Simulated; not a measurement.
**SnS(100) (Fm-3m bulk, slab 9 Å thick): simulated STM**

Aim: relax SnS(100) (Fm-3m bulk, slab 9 Å thick), then simulate its STM images at several biases.

Method: DFT PBE, scalar-relativistic, plane waves, PAW.

### 1 The starting structure

The structure is tetragonal, space group P4/nmm (No. 129). Conventional cell: a = 4.101 Å, b = 4.101 Å, c = 25.700 Å, α = 90.00°, β = 90.00°, γ = 90.00°. Sn (site symmetry 4mm) has 5 S at 2.90 Å as nearest neighbours. S (site symmetry 4mm) is surrounded by 5 Sn at 2.90 Å. Sn (site symmetry 4mm) is surrounded by 6 S at 2.90 Å. Around S (site symmetry 4mm) lie 6 Sn at 2.90 Å.

Coordinates:

```
Sn S
1.0
     4.10122    0.00000    0.00000
     0.00000    4.10122    0.00000
     0.00000    0.00000   25.70000
Sn S
4 4
Direct
  0.00000 0.00000 0.33074
  0.50000 0.50000 0.44358
  0.00000 0.00000 0.55642
  0.50000 0.50000 0.66926
  0.50000 0.50000 0.33074
  0.00000 0.00000 0.44358
  0.50000 0.50000 0.55642
  0.00000 0.00000 0.66926
```

Slab cut from the bulk at the bulk's listed lattice constants, lower half held.

### 2 Relaxing the atoms

input.yaml

```yaml
crystal:
  lattice:
    - [4.10121933, 0.0, 0.0]
    - [0.0, 4.10121933, 0.0]
    - [0.0, 0.0, 25.70000009]
  atoms:
    - { symbol: Sn, position: [0.0, 0.0, 0.3307392985] }
    - { symbol: S, position: [0.5, 0.5, 0.3307392985] }
    - { symbol: Sn, position: [0.5, 0.5, 0.4435797627] }
    - { symbol: S, position: [0.0, 0.0, 0.4435797627] }
    - { symbol: Sn, position: [0.0, 0.0, 0.5564202373] }
    - { symbol: S, position: [0.5, 0.5, 0.5564202373] }
    - { symbol: Sn, position: [0.5, 0.5, 0.6692607015] }
    - { symbol: S, position: [0.0, 0.0, 0.6692607015] }
basis:
  ecutwfc: 420
  fft_grid_basis: typed
kpoints:
  mp_grid: { grid: [6, 6, 1] }
hamiltonian:
  xc: pbe
scf:
  occupations: { method: gaussian, width: 0.05 }
output:
  forces: true
  eigenvalues: true
efield:
  axis: 3
  dipole_correction: true
  ramp_width: 0.04
relax:
  adjacent_minimum: "off"
  f_tol: 0.04
  max_steps: 40
  constraints: [{ sites: [0, 1, 2, 3] }]
```

Started as:

```console
$ dft run input.yaml --threads 1 --pin off --max-ram 2211MiB --backend cpu --events-out ev --progress --plain --runs-dir out
```

Log, shortened:

```text
Warning: RAYON_NUM_THREADS=1 ignored (pool sized by the plan → 1); use --threads N
[...]
Pseudopotentials: kind: paw
Pseudopotential: Sn, paw, valence charge 14, recommended cutoff 420 eV (normal), Sn.paw
Pseudopotential: S, paw, valence charge 6, recommended cutoff 420 eV (normal), S.paw
Functional definition: PBE
[...]
Crystal: 8 atoms, lattice volume = 432.274 Å³
Basis set: ecut = 420 eV, 8453 PW (Γ), exchange–correlation on 60×60×360 points (8 copies of the dense FFT grid, shifted against one another)
Bands: 48, of which v1, the nominal top of the filled ones, is band 40 counted from 1 (39 counted from 0)
Symmetry: 8 space group operations
k-points: 10 of 36
[...]
SCF iter   1: F=—  HF=-27707.969870 eV  |F-HF|=—  |Δ(HF+E_count)|=         —  Δρ=1.13e-3  dr2=1.42e-2  ethr=1.77e-3  p=0.000 e·Å  D=6.61e-14 V/Å  ΔV_dip=-0.00 eV  dr2_dipole=3.50e-9  V_vac-E_F(+/−)=4.02/4.02 eV  ⟨swp⟩=9.4  Hψ=2147  notcnv=0
[...]
relax step   1: F+E_penalty+E_count = -27707.96757134 eV  Δ(F+E_penalty+E_count) = +0.000e0 eV  max|allowed force component| = 5.709e-1 eV/Å  Δτ_max = 0.0000 Å  (6 SCF iters, dr2 threshold 4.00e-5 eV, accepted)
[...]
relax step   4: F+E_penalty+E_count = -27708.13993774 eV  Δ(F+E_penalty+E_count) = -2.958e-3 eV  max|allowed force component| = 9.274e-2 eV/Å  Δτ_max = 0.0987 Å  (9 SCF iters, accepted)
[...]
relax step   5: F+E_penalty+E_count = -27708.14117493 eV  Δ(F+E_penalty+E_count) = -1.237e-3 eV  max|allowed force component| = 1.929e-2 eV/Å  Δτ_max = 0.0349 Å  (9 SCF iters, accepted)
SCF converged after 9 iterations
Free energy (F): -27708.141175 eV
[...]
E sigma→0 (E₀):  -27708.141175 eV
Fermi energy:    1.993560 eV
Dipole field:    D = 0.001407 V/Å  (p = 0.003360 e·Å, saw-weighted, corrected)
Work function:   Φ+ = 3.6537 eV   Φ− = 3.6899 eV
Levels:          The Fermi level and band energies are counted from a zero that moves with the ramp; work functions are not
[...]
--- Forces (eV/Å), atoms counted from 1 ---
  atom   1  Sn    -0.00000000     0.00000000     0.46225715
  atom   2  S     -0.00000000     0.00000000     0.66681067
  atom   3  Sn     0.00000000     0.00000000    -0.44311833
  atom   4  S     -0.00000000     0.00000000    -0.68334508
  atom   5  Sn     0.00000000     0.00000000    -0.01617092
  atom   6  S      0.00000000     0.00000000     0.00900637
  atom   7  Sn    -0.00000000     0.00000000     0.01929007
  atom   8  S      0.00000000     0.00000000    -0.01474984
[...]
--- Band table (eV; the first three rows and the last of 10) ---
[...]
--- Relaxed structure (5 steps of the walk, 5 accepted, 0 SCFs on fresh bases) ---
  F+E_penalty+E_count = -27708.14117493 eV   max|allowed force component| = 1.929e-2 eV/Å
  atoms:
    - { symbol: Sn, position: [0.0, 0.0, 0.33073929849999995] }
    - { symbol: S, position: [0.5, 0.5, 0.33073929849999995] }
    - { symbol: Sn, position: [0.5, 0.5, 0.44357976269999994] }
    - { symbol: S, position: [0.0, 0.0, 0.44357976269999994] }
    - { symbol: Sn, position: [-7.3370420477188665e-37, 0.0, 0.5709771592092936] }
    - { symbol: S, position: [0.5, 0.5, 0.5750715246823171] }
    - { symbol: Sn, position: [0.5, 0.5, 0.6779883002102046] }
    - { symbol: S, position: [3.303303555147065e-36, 0.0, 0.6739083985968466] }
```

Wall time 75 s (1 thread of Intel Xeon Platinum 8488C (Sapphire Rapids), shared host); peak memory 0.63 GiB.

Step by step:

| step | E - E(step 1) (eV/cell) | largest force component (eV/Å) |
| --- | --- | --- |
| 1 | 0.0000 | 0.5709 |
| 2 | -0.1399 | 0.1880 |
| 3 | -0.1694 | 0.0730 |
| 4 | -0.1724 | 0.0927 |
| 5 | -0.1736 | 0.0193 |

Step 1 is the start.

The cell repeats along c, and a dipole correction in the vacuum removes the field between the copies.

Atoms 1, 2, 3, 4 (counted from 1; the input counts from 0) are held at their places.

From the log: gap on the mesh 0.99 eV.

### 3 Densities by energy window

The windows are in eV from the zero of bias; a denser mesh resolves them.

input.yaml

```yaml
crystal:
  lattice:
    - [4.10121933, 0.0, 0.0]
    - [0.0, 4.10121933, 0.0]
    - [0.0, 0.0, 25.70000009]
  atoms:
    - { symbol: Sn, position: [0.0, 0.0, 0.3307392985] }
    - { symbol: S, position: [0.5, 0.5, 0.3307392985] }
    - { symbol: Sn, position: [0.5, 0.5, 0.4435797627] }
    - { symbol: S, position: [0.0, 0.0, 0.4435797627] }
    - { symbol: Sn, position: [0.0, 0.0, 0.5709771592] }
    - { symbol: S, position: [0.5, 0.5, 0.5750715247] }
    - { symbol: Sn, position: [0.5, 0.5, 0.6779883002] }
    - { symbol: S, position: [0.0, 0.0, 0.6739083986] }
basis:
  ecutwfc: 420
  fft_grid_basis: typed
kpoints:
  mp_grid: { grid: [14, 14, 1] }
hamiltonian:
  xc: pbe
scf:
  occupations: { method: gaussian, width: 0.05 }
output:
  forces: true
  eigenvalues: true
  band_densities:
    - { e_range: [-2.5, -1.7] }
    - { e_range: [-1.7, -1.1] }
    - { e_range: [-1.1, -0.75] }
    - { e_range: [-0.75, 0.0] }
    - { e_range: [0.0, 0.75] }
    - { e_range: [0.75, 1.1] }
    - { e_range: [1.1, 1.7] }
    - { e_range: [1.7, 2.3] }
  band_residual_tolerance: 1.0e-05
  write_potential: true
  elf: true
  write_density: true
  volumetric_format: npy
efield:
  axis: 3
  dipole_correction: true
  ramp_width: 0.04
checkpoint:
  read: start.run
  write: ck
  compress: false
  write_wavefunctions: false
  write_every: 100000
```

Started as:

```console
$ dft run input.yaml --threads 1 --pin off --max-ram 2211MiB --backend cpu --events-out ev --progress --plain --runs-dir out
```

Log, shortened:

```text
Warning: RAYON_NUM_THREADS=1 ignored (pool sized by the plan → 1); use --threads N
[...]
[... 4 set-up lines as earlier in the session ...]
[...]
Crystal: 8 atoms, lattice volume = 432.274 Å³
Basis set: ecut = 420 eV, 8453 PW (Γ), exchange–correlation on 60×60×360 points (8 copies of the dense FFT grid, shifted against one another)
Bands: 48, of which v1, the nominal top of the filled ones, is band 40 counted from 1 (39 counted from 0)
[... 1 set-up line as earlier in the session ...]
Space group: P4mm (ITA 99), of the structure as read, at distance tolerance 7.6e-5 Å
k-points: 36 of 196
[...]
Stability of the state it starts from, as read at its close in the unpolarized treatment: not read negative (Ritz values of 1 − χ₀K, real part plus size of imaginary part, from 0.99 to 1.2, by its mixing steps under the symmetry group of the SCF that read it)
[...]
WARN: The output density's exchange-correlation potential varies sharply where the density is thin. Do not read a vacuum level from v_tot or v_xc, or from such a field of the output density. On a cell that repeats whose density bears no net charge and no dipole along the vacuum's axis use [...]
  atom   3  Sn     0.00000000     0.00000000    -0.44918328
  atom   4  S     -0.00000000     0.00000000    -0.65305984
  atom   5  Sn     0.00000000     0.00000000    -0.02236263
  atom   6  S     -0.00000000     0.00000000     0.02066041
  atom   7  Sn     0.00000000     0.00000000     0.03203344
  atom   8  S     -0.00000000     0.00000000    -0.03344856
[...]
--- Band table (eV; the first three rows and the last of 36) ---
[...]
--- Band densities, each state counted as filled ---
  window                                       electrons  max residual (eV)  cut levels
  e_range: [-2.5, -1.7]                         3.132653             3.0e-9           0
  e_range: [-1.7, -1.1]                         2.989796             3.4e-9           0
  e_range: [-1.1, -0.75]                        1.265306             3.4e-9           0
  e_range: [-0.75, 0]                           0.326531             3.3e-9           0
  e_range: [0, 0.75]                            1.510204             3.3e-6           0
  e_range: [0.75, 1.1]                          0.908163             3.5e-6           0
  e_range: [1.1, 1.7]                           3.183673             2.6e-6           0
  e_range: [1.7, 2.3]                           3.867347             3.4e-6           0
```

Wall time 2.2 min (1 thread of Intel Xeon Platinum 8488C (Sapphire Rapids), shared host); peak memory 0.95 GiB.

Read from this run: gap on the mesh 0.63 eV (a mesh can miss band crossings, so it may be none).

band_densities.tsv:

```
# window	n_electrons	max_residual_ev	n_cut_levels
# fermi_ev = 1.943564
# range_zeros_ev = 1.943564
# range_zeros_ev: from where a range's energies are measured, in spin up and in spin down where the run solves two channels
e_range_-2.5_-1.7	3.132653	3.043e-9	0
e_range_-1.7_-1.1	2.989796	3.401e-9	0
e_range_-1.1_-0.75	1.265306	3.399e-9	0
e_range_-0.75_0	0.326531	3.320e-9	0
e_range_0_0.75	1.510204	3.334e-6	0
e_range_0.75_1.1	0.908163	3.455e-6	0
e_range_1.1_1.7	3.183673	2.600e-6	0
e_range_1.7_2.3	3.867347	3.422e-6	0
```

### 4 STM images

The STM signal is simulated in the Tersoff–Hamann approximation, with heights counted from the topmost nucleus. Zero bias lies in the gap, 0.31 eV above the top filled level.

Images at several biases, each described by its contrast.

```csv
bias,set point (e/Å³),corrugation,brightest over
−2.50 V,2.2 × 10⁻⁴,72 pm,top Sn atoms
−1.70 V,1.5 × 10⁻⁴,73 pm,top Sn atoms
−1.10 V,5.3 × 10⁻⁵,79 pm,top Sn atoms
−0.75 V,9.6 × 10⁻⁶,1.3 Å,top Sn atoms
+0.75 V,5.4 × 10⁻⁴,64 pm,top Sn atoms
+1.10 V,7.1 × 10⁻⁴,60 pm,top Sn atoms
+1.70 V,1.1 × 10⁻³,70 pm,top Sn atoms
+2.30 V,3.5 × 10⁻³,82 pm,top Sn atoms
```

The slab has a gap of 0.63 eV on its k-mesh, so no current flows between −0.31 V and +0.31 V.

Constant-current image at a set point of 9.6 × 10⁻⁶ e/Å³, bias −0.75 V (filled states), over one surface cell. Columns run along a, rows up along b; exposed atoms at Sn (0.50, 0.50), S (0.00, 0.00).

Ten even steps from ' ' (0.00 Å) to '@' (1.33 Å):
```
      ..::----==++++++++++==----::..    
    ..::----==++++******++++==----::..  
....::--====++**************++====--::..
::::--==++++**##############**++++==--::
::----==++**####%%%%%%%%%%####**++==----
====++**####%%%%@@@@@@@@@@%%%%####**++==
==++++**##%%%%@@@@@@@@@@@@@@%%%%##**++++
==++****##%%%%@@@@@@@@@@@@@@%%%%##****++
++++****##%%@@@@@@@@@@@@@@@@@@%%##****++
==++****##%%%%@@@@@@@@@@@@@@%%%%##****++
==++++**##%%%%@@@@@@@@@@@@@@%%%%##**++++
====++**####%%%%@@@@@@@@@@%%%%####**++==
----==++**####%%%%%%@@%%%%%%####**++==--
::::--==++++**##############**++++==--::
....::--====++**************++====--::..
    ..::----==++++******++++==----::..  
      ..::----==++++++++++==----::..    
      ..::::--======++======--::::..    
```

The brightest spots lie over the top Sn atoms; the darkest points are over the top S atoms. The corrugation is 1.3 Å at a mean tip height of 2.8 Å.

Constant-current image at a set point of 5.4 × 10⁻⁴ e/Å³, bias +0.75 V (empty states), over one surface cell. Columns run along a, rows up along b; exposed atoms at Sn (0.50, 0.50), S (0.00, 0.00).

Ten even steps from '0' (0.00 pm) to '9' (63.65 pm):
```
00012234444444322100
00112344555554432110
11123445566655443211
22234456667666544322
22344567777777654432
44456778899988776544
44556788999998876554
44566789999999876654
44567789999999877654
44566789999999876654
44556788999998876554
44456778899988776544
33445677888887765443
22234456667666544322
11123445566655443211
00112344555554432110
00012234444444322100
00012234444444322100
```

The brightest spots lie over the top Sn atoms; the darkest points are over the top S atoms. The corrugation is 64 pm at a mean tip height of 3.0 Å.

### 5 More from the same densities

Decay of the current with height.

Near 4 Å the plane average falls as exp(−1.84 z/Å), a factor of 6.3 per ångström, which gives an apparent barrier of 3.2 eV (0.952 eV Å² times the slope squared). The vacuum level lies 3.70 eV above zero bias.

Shares of each window's states by atomic plane (%), top plane first:

```
  window (eV)  states  1 SnS  2 SnS  3 SnS  4 SnS
 -2.5 to -1.7    3.13     24     20     26     31
 -1.7 to -1.1    2.99     30     23     22     25
-1.1 to -0.75    1.27     20     26     25     28
  -0.75 to +0    0.33     11     14     35     40
  +0 to +0.75    1.51     23     22     27     28
+0.75 to +1.1    0.91     25     20     23     31
 +1.1 to +1.7    3.18     25     22     25     29
 +1.7 to +2.3    3.87     27     20     24     30
```

### 6 Summary of results

| quantity | value |
| --- | --- |
| vacuum level over zero bias, top face | 3.70 eV |
| gap of the slab on its mesh | 0.63 eV |
| corrugation at −0.75 V, tip 2.8 Å up | 1.3 Å |
| corrugation at +0.75 V, tip 3.0 Å up | 64 pm |

What this shows: At −0.75 V the brightest spots lie over the top Sn atoms; the darkest points are over the top S atoms. At +0.75 V the brightest spots lie over the top Sn atoms; the darkest points are over the top S atoms. The model has an s-wave tip and no tip-sample forces.

The gaps are Kohn-Sham values of a semilocal functional, not quasiparticle or optical gaps. Such gaps usually fall short of the measured ones.
